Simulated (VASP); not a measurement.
Here is a VASP 6.6.1 calculation.

Contents of INCAR:

```
  PREC = Accurate
  ENCUT = 600
  EDIFF = 1E-7
  ISMEAR = -1
  SIGMA = 0.05
  LREAL = F
  LASPH = T
  NELM = 100
  ALGO = Normal
  ISIF = 3
  LWAVE = F
  LCHARG = F
  GGA = RE
  IVDW = 13
  IBRION = 2
  NSW = 40
  EDIFFG = -0.01
```

KPOINTS

```
Automatic mesh
0
Gamma
  5 5 5
```

POSCAR

```
Al2O3
1.0
    2.3988000139      1.3849478338      4.4627087000
   -2.3988000139      1.3849478338      4.4627087000
    0.0000000000     -2.7698956675      4.4627087000
Al O
4 6
Direct
    0.6931981500      0.6931981500      0.6931981500
    0.3068018500      0.3068018500      0.3068018500
    0.5000000000      0.5000000000      0.5000000000
    0.0000000000      0.0000000000      0.0000000000
    0.1079725200      0.3960377100      0.7203614700
    0.2796385300      0.8920274800      0.6039622900
    0.6039622900      0.2796385300      0.8920274800
    0.3960377100      0.7203614700      0.1079725200
    0.7203614700      0.1079725200      0.3960377100
    0.8920274800      0.6039622900      0.2796385300
```

Potentials or basis: VASP PAW PBE potentials, release 64 (Al, O).

Launch:

```bash
$ cat potpaw_PBE.64/Al/POTCAR potpaw_PBE.64/O/POTCAR > POTCAR
$ mpirun -np 1 vasp_std > vasp.out
```

Task: Estimate the relaxed volume.

Result: 8.89 Å³/atom.

Task: Estimate the relaxed cell.

Result: a = 5.241 Å, b = 5.241 Å, c = 5.241 Å, α = 54.57°, β = 54.57°, γ = 54.57°.

The path:
| step | energy change (eV) | largest force (eV/Å) | pressure (GPa) | volume (Å³) |
| --- | --- | --- | --- | --- |
| 1 | 0.0000 | 0.3213 | 1.36 | 88.96 |
| 2 | -0.0094 | 0.1218 | -2.26 | 89.94 |
| 3 | -0.0129 | 0.1172 | -1.03 | 89.60 |
| 4 | -0.0177 | 0.0722 | -0.16 | 89.09 |
| 5 | -0.0179 | 0.0591 | 0.11 | 88.94 |
| 6 | -0.0186 | 0.0393 | 0.01 | 88.95 |
| 7 | -0.0187 | 0.0164 | -0.10 | 88.96 |
| 8 | -0.0187 | 0.0230 | -0.07 | 88.96 |
| 9 | -0.0188 | 0.0076 | 0.11 | 88.90 |

Caveat: the PAW data sets were made with another functional, which shifts forces and pressure a little.

The revPBE+D4 cell relaxation behind this (10 atoms in its input) took 5.4 min of wall time on one MPI rank of AMD EPYC 9R45 (Zen 5). The host was shared, so the time is rough.
